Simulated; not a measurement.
# HgS (Fm-3m): a series of runs

The runs below take HgS through relaxation of cell and atoms, with PBEsol.

Everything below comes from runs of the program. Logs are shortened: lines on timing, memory, paths and dates and some standing lists are left out, and cuts for length are marked.

### 1 Starting point

It takes space group Fm-3m (No. 225, cubic). Conventional cell: a = 5.582 Å, b = 5.582 Å, c = 5.582 Å, α = 90.00°, β = 90.00°, γ = 90.00°. Around Hg (site symmetry m-3m) lie 6 S at 2.79 Å. S (site symmetry m-3m) is surrounded by 6 Hg at 2.79 Å.

Measurements of this composition are mostly on another form, of space group No. 152.

### 2 Relaxation of cell and atoms, PBEsol

Input file input.yaml:

```yaml
crystal:
  lattice:
    - [0.0, 2.790765, 2.790765]
    - [2.790765, 0.0, 2.790765]
    - [2.790765, 2.790765, 0.0]
  atoms:
    - { symbol: Hg, position: [0.0, 0.0, 0.0] }
    - { symbol: S, position: [0.5, 0.5, 0.5] }
kpoints:
  mp_grid: { grid: [8, 8, 8] }
scf:
  occupations: { method: fermi_dirac, width: 0.05 }
hamiltonian:
  xc: pbesol
  pseudopotentials: { kind: all_electron, lapw: { basis_error: 0.001 } }
output:
  forces: true
  stress: true
relax:
  f_tol: 0.005
  max_steps: 60
  cell: {}
```

Potentials or basis: all-electron LAPW, scalar-relativistic.

Launch:

```
dft run input.yaml --threads 1 --pin off --max-ram 3072MiB --backend cpu --events-out ev --progress --plain --runs-dir out
```

Log:

```text
Warning: RAYON_NUM_THREADS=1 ignored (pool sized by the plan → 1); use --threads N
The last accepted step is kept in <dir> (removed where the run ends without a failure and the disk answers)
LAPW: plane waves up to 7.523 Å⁻¹, error target 1.0e-3 eV per atom; small_component_spin mean_spin; S in spheres of 1.174 Å, 14 of its electrons in bands, Dirac shells []; Hg in spheres of 1.533 Å, 34 of its electrons in bands, Dirac shells [] (how accurate: hamiltonian.pseudopotentials.lapw.basis_error, Limitations)
Engine: dft, aarch64-unknown-linux-gnu
Pseudopotentials: kind: all_electron
Pseudopotential: Hg, LAPW, valence charge 34, lapw/all_electron/scalar/gaussian/Hg, Koelling and Harmon's equation, gaussian nucleus
Pseudopotential: S, LAPW, valence charge 14, lapw/all_electron/scalar/gaussian/S, Koelling and Harmon's equation, gaussian nucleus
Functional definition: PBEsol
  exchange = pbesol_x
  correlation = pbesol_c
Crystal: 2 atoms, lattice volume = 43.471 Å³
Basis set: ecut = 215.61615986715756 eV, 331 PW (Γ), exchange–correlation at level 2
Bands: 29, of which v1, the nominal top of the filled ones, is band 24 counted from 1 (23 counted from 0)
Symmetry: 48 space group operations
Space group: Fm-3m (ITA 225), of the structure as read, at distance tolerance 3.5e-5 Å
k-points: 29 of 512
Non-local potential: Hg, projectors of the file, none
Non-local potential: S, projectors of the file, none
Initial density: superposition of atomic densities (chi_scale 0.1, normalization cell, long waves kept (reshape's long-wave potential 0.00 eV rms))
Initial wavefunctions: plane waves of lowest kinetic energy (no species holds an atomic orbital)
Functional: x = pbesol(κ = 0.804, μ = 0.12345679012345678), c = pbesol(β = 0.046)
iter 1 solved again at ethr=1.97e-3 eV; its pass at ethr=1.00e-1 eV (dr2=9.46e-1 eV) is discarded
SCF iter   1: F=—  HF=-544530.473398 eV  |F-HF|=—  |Δ(HF+E_count)|=         —  Δρ=3.26e-2  dr2=9.47e-1  ethr=1.97e-3  ⟨swp⟩=2.0  Hψ=5273  notcnv=0
preconditioner: auto → LDOS  [metal: Δε(μ)=0.071 eV  Ē_g=11.699 eV  σ=0.050 eV  W_gap=0.33  n_scr=14 (ndim 8)  ℏωp=23.9 eV  f_vac=0.079  D(μ)=1.33/eV (n_scr^D=14)  β→1.0]
SCF iter   2: F=—  HF=-544530.098572 eV  |F-HF|=—  |Δ(HF+E_count)|=   3.75e-1  Δρ=1.23e-2  dr2=1.30e-1  ethr=1.97e-3  ⟨swp⟩=2.3  Hψ=2590  notcnv=0
iter 3 solved again at ethr=9.51e-7 eV; its pass at ethr=2.71e-4 eV (dr2=4.56e-4 eV) is discarded
SCF iter   3: F=—  HF=-544530.047279 eV  |F-HF|=—  |Δ(HF+E_count)|=   5.13e-2  Δρ=9.07e-4  dr2=4.56e-4  ethr=9.51e-7  ⟨swp⟩=2.0  Hψ=4299  notcnv=0
SCF iter   4: F=—  HF=-544530.046436 eV  |F-HF|=—  |Δ(HF+E_count)|=   8.44e-4  Δρ=5.90e-4  dr2=2.80e-4  ethr=9.50e-7  ⟨swp⟩=3.0  Hψ=2566  notcnv=0
SCF iter   5: F=—  HF=-544530.045363 eV  |F-HF|=—  |Δ(HF+E_count)|=   1.07e-3  Δρ=1.47e-4  dr2=8.08e-6  ethr=5.83e-7  ⟨swp⟩=2.0  Hψ=2441  notcnv=0
SCF iter   6: F=—  HF=-544530.045361 eV  |F-HF|=—  |Δ(HF+E_count)|=   2.19e-6  Δρ=4.46e-5  dr2=3.02e-7  ethr=1.68e-8  ⟨swp⟩=2.0  Hψ=2441  notcnv=0
SCF iter   7: F=-544530.045362 eV  HF=-544530.045362 eV  |F-HF|=4.77e-9  |Δ(HF+E_count)|=   3.75e-7  Δρ=3.62e-6  dr2=2.04e-9  ethr=6.29e-10  ⟨swp⟩=3.0  Hψ=2512  notcnv=0
[... 40 lines left out ...]
Crystal: 2 atoms, lattice volume = 40.488 Å³
Basis set: ecut = 226.08199453007694 eV, 331 PW (Γ), exchange–correlation at level 2
iter 1 solved again at ethr=1.70e-10 eV; its pass at ethr=1.00e-1 eV (dr2=8.18e-8 eV) is discarded
SCF iter   1: F=—  HF=-544530.094448 eV  |F-HF|=—  |Δ(HF+E_count)|=         —  Δρ=1.12e-5  dr2=7.33e-8  ethr=1.70e-10  ⟨swp⟩=5.0  Hψ=4445  notcnv=0
preconditioner: auto → LDOS  [metal: Δε(μ)=0.094 eV  Ē_g=12.538 eV  σ=0.050 eV  W_gap=0.44  n_scr=14 (ndim 8)  ℏωp=24.8 eV  f_vac=0.058  D(μ)=1.06/eV (n_scr^D=8)  β→1.0]
iter 2 solved again at ethr=2.61e-12 eV; its pass at ethr=1.53e-10 eV (dr2=1.25e-9 eV) is discarded
SCF iter   2: F=-544530.094448 eV  HF=-544530.094448 eV  |F-HF|=2.68e-9  |Δ(HF+E_count)|=   5.70e-9  Δρ=2.26e-6  dr2=1.25e-9  ethr=2.61e-12  ⟨swp⟩=2.0  Hψ=4157  notcnv=0
SCF 5 converged in 2 iterations: F = -544530.094448 eV  dr2 = 1.25e-9
relax step   5: F+E_penalty+E_count = -544530.09444835 eV  Δ(F+E_penalty+E_count) = -6.220e-6 eV  max|allowed force component| = 3.780e-31 eV/Å  Δτ_max = 0.0000 Å  P = -0.002 GPa  Ω = 40.488 Å³  (2 SCF iters, accepted)
iter 1 solved again at ethr=1.96e-12 eV; its pass at ethr=1.00e-1 eV (dr2=9.43e-10 eV) is discarded
SCF iter   1: F=—  HF=-544530.094448 eV  |F-HF|=—  |Δ(HF+E_count)|=         —  Δρ=2.18e-6  dr2=1.19e-9  ethr=5.19e-12 (applied; sched 1.96e-12)  ⟨swp⟩=6.1  Hψ=5156  notcnv=0  reapply=7
SCF iter   2: F=-544530.094449 eV  HF=-544530.094449 eV  |F-HF|=3.38e-9  |Δ(HF+E_count)|=   4.34e-8  Δρ=6.92e-7  dr2=3.29e-10  ethr=3.95e-12 (applied; sched 1.96e-12)  ⟨swp⟩=3.0  Hψ=2608  notcnv=0
SCF 6 converged in 2 iterations: F = -544530.094449 eV  dr2 = 3.29e-10
relax step   6: F+E_penalty+E_count = -544530.09444850 eV  Δ(F+E_penalty+E_count) = -1.560e-7 eV  max|allowed force component| = 1.382e-30 eV/Å  Δτ_max = 0.0000 Å  P = -0.002 GPa  Ω = 40.488 Å³  stress off target by 1.63e-3 GPa  SCF on the basis re-selected at this cell (its energy is not comparable with the rows above)  (2 SCF iters)
basis re-selected at this cell: Δ(F+E_penalty+E_count) = -1.560e-7 eV, ΔP = -0.000 GPa vs the last step (what re-selecting the basis moved, after the strain that the cell walked since its last selection, with what the two solves' SCF thresholds leave and, on support functions, any second-order correction that the steps lacked; it is no measure of the basis error at this ecutwfc). This SCF's stress stands 1.63e-3 GPa from its target on what of the cell is left free (relax.cell.stress_tol is 5.00e-2 GPa) and its largest allowed force component is 1.38e-30 eV/Å (relax.f_tol is 5.00e-3 eV/Å): within both
SCF converged after 2 iterations
Free energy (F): -544530.094449 eV
Harris-Foulkes:  -544530.094449 eV  (|F-HF|=3.38e-9)
Internal energy: -544530.086306 eV  (E = F + TS)
E sigma→0 (E₀):  -544530.090377 eV
Entropy (-TS):   -0.008143 eV (-4.071 meV/atom)
Fermi energy:    13.732284 eV
--- Per-component energies (eV) ---
  E_band       = -2657.792474
  E_kinetic    = 621394.387260
  E_xc         = -10669.233692
  E_electrostatic = -1155255.239873  (all electrons and nuclei)
  E_smearing   = -0.008143  (= −TS)
  E_closure    = 0.000000  (closes the sum)
  E_atoms      = -544525.023000  (free atoms, spherical and without spin; not in F)
  Σ components = -544530.094449   (vs F -544530.094449, Δ=0.00e0)
  Basis errors (estimates in eV, not in F): energy 3.6e-4 per atom: plane waves 3.4e-4 (1.9e-4 summed), levels above the bands 1.7e-77, relativity 1.5e-8, radial functions 1.2e-5, core shells 8.7e-7; eigenvalues (radial functions only) 2.1e-6; not estimated: angular momenta, meshes, grids; target (lapw.basis_error) 1.0e-3; muffin-tin radii S 1.146 Å, Hg 1.497 Å
--- Forces (eV/Å), atoms counted from 1 ---
  atom   1  Hg    -0.00000000     0.00000000    -0.00000000
  atom   2  S      0.00000000    -0.00000000    -0.00000000
  max |Σ_I F_I| component: 2.63e-30 eV/Å
--- Stress (GPa, compression-positive) ---
       -0.001629      -0.000000      -0.000000
       -0.000000      -0.001629      -0.000000
       -0.000000      -0.000000      -0.001629
  P = ⅓ Tr σ = -0.0016 GPa (-0.016 kbar)
--- Relaxed structure (5 steps of the walk, 5 accepted, 1 SCFs on fresh bases) ---
  F+E_penalty+E_count = -544530.09444850 eV   max|allowed force component| = 1.382e-30 eV/Å   (the final SCF, on the basis selected at the relaxed cell)
  cell:  # Å, volume = 40.4877 Å³
    - [-5.055564442659383e-34, 2.7254042775551066, 2.7254042775551066]
    - [2.7254042775551066, -1.2029854905143643e-33, 2.7254042775551066]
    - [2.7254042775551066, 2.7254042775551066, -4.4266044535780436e-34]
  atoms:
    - { symbol: Hg, position: [-2.875451032809506e-36, 1.293952964768664e-35, 2.3003608262561528e-35] }
    - { symbol: S, position: [0.5, 0.5, 0.5] }
```

It took 26 s on 1 thread of Arm Neoverse V2, shared host; peak memory 0.3 GiB.

Results:

- Free energy: -544530.0944 eV
- Relaxed volume: 20.24 Å³/atom
- Relaxed cell: a = 3.854 Å, b = 3.854 Å, c = 3.854 Å, α = 60.00°, β = 60.00°, γ = 60.00°
- Space group after relaxing (to 0.05 Å): Fm-3m (No. 225)
- Energy gained by relaxing: 24.5 meV/atom
- Ionic steps: 6
- Pressure after relaxing: 0.0 GPa

Step by step:
| step | energy change (eV) | largest force (eV/Å) | volume (Å³) |
| --- | --- | --- | --- |
| 1 | 0.0000 | 0.0000 | 43.47 |
| 2 | -0.0197 | 0.0000 | 38.45 |
| 3 | -0.0485 | 0.0000 | 40.80 |
| 4 | -0.0491 | 0.0000 | 40.52 |
| 5 | -0.0491 | 0.0000 | 40.49 |
| 6 | -0.0491 | 0.0000 | 40.49 |

Final structure:
```
CELL_PARAMETERS angstrom
0.00000 2.72540 2.72540
2.72540 0.00000 2.72540
2.72540 2.72540 0.00000
ATOMIC_POSITIONS crystal
Hg 0.00000 0.00000 0.00000
S 0.50000 0.50000 0.50000
```

### 3 Relaxation of cell and atoms, PBEsol, target pressure 5 GPa, at which the enthalpy is minimised

input.yaml, as its differences from that of step 2:

```diff
@@ -21,2 +21,2 @@
   max_steps: 60
-  cell: {}
+  cell: { p_target: 5 }
```

Potentials or basis: all-electron LAPW, scalar-relativistic.

Launch:

```
dft run input.yaml --threads 1 --pin off --max-ram 3072MiB --backend cpu --events-out ev --progress --plain --runs-dir out
```

Run time: 23 s. Hardware: 1 thread of Arm Neoverse V2, shared host; peak memory 0.3 GiB.

The run converged. Its results:

| Property | Result |
| --- | --- |
| Free energy | -544530.0640 eV |
| Relaxed volume | 19.21 Å³/atom |
| Relaxed cell | a = 3.787 Å, b = 3.787 Å, c = 3.787 Å, α = 60.00°, β = 60.00°, γ = 60.00° |
| Space group after relaxing (to 0.05 Å) | Fm-3m (No. 225) |
| Energy change on relaxing (the enthalpy is what falls) | -9.3 meV/atom |
| Ionic steps | 5 |
| Pressure after relaxing | 5.0 GPa |

The path:
```csv
step,energy change (eV),largest force (eV/Å),volume (Å³)
1,0.0000,0.0000,43.47
2,0.0213,0.0000,37.42
3,-0.0256,0.0000,38.65
4,-0.0186,0.0000,38.41
5,-0.0186,0.0000,38.41
```

Final structure:
```xyz
2
Lattice="0.0000 2.6780 2.6780 2.6780 0.0000 2.6780 2.6780 2.6780 0.0000" Properties=species:S:1:pos:R:3 pbc="T T T"
Hg    0.0000    0.0000    0.0000
S     2.6780    2.6780    2.6780
```

### 4 Relaxation of cell and atoms, PBEsol, target pressure 10 GPa, at which the enthalpy is minimised

input.yaml, as its differences from that of step 3:

```diff
@@ -21,2 +21,2 @@
   max_steps: 60
-  cell: { p_target: 5 }
+  cell: { p_target: 10 }
```

Launch:

```
dft run input.yaml --threads 1 --pin off --max-ram 3072MiB --backend cpu --events-out ev --progress --plain --runs-dir out
```

It took 23 s on 1 thread of Arm Neoverse V2, shared host; peak memory 0.3 GiB.

The run converged. Its results:

```
Free energy                                            : -544529.9903 eV
Relaxed volume                                         : 18.41 Å³/atom
Relaxed cell                                           : a = 3.734 Å, b = 3.734 Å, c = 3.734 Å, α = 60.00°, β = 60.00°, γ = 60.00°
Space group after relaxing (to 0.05 Å)                 : Fm-3m (No. 225)
Energy change on relaxing (the enthalpy is what falls) : +27.5 meV/atom
Ionic steps                                            : 5
Pressure after relaxing                                : 10.0 GPa
```

Step by step:
```tsv
step	energy change (eV)	largest force (eV/Å)	volume (Å³)
1	0.0000	0.0000	43.47
2	0.0224	0.0000	37.40
3	0.0680	0.0000	36.61
4	0.0551	0.0000	36.81
5	0.0551	0.0000	36.81
```

Final structure:
```
Hg S
1.0
     0.00000    2.64033    2.64033
     2.64033    0.00000    2.64033
     2.64033    2.64033    0.00000
Hg S
1 1
Direct
  0.00000 0.00000 0.00000
  0.50000 0.50000 0.50000
```

Caveat: the volume moved by over 15 %. The run has no spin-orbit coupling, so splittings on Hg are missing.

### 5 Summary

| cell | pressure (GPa) |
| --- | --- |
| relaxed | 0.0 |
| relaxed to 5 GPa | 5.0 |
| relaxed to 10 GPa | 10.0 |

Alike in all rows: task relaxation of cell and atoms; level PBEsol; potentials or basis all-electron LAPW, scalar-relativistic; no spin polarisation; k mesh 8 × 8 × 8; smearing fermi-dirac 0.05 eV; basis error allowed 0.001 eV/atom.

Caveats: the volume moved by over 15 % (some runs).

Compare energies only between runs with the same functional and basis.
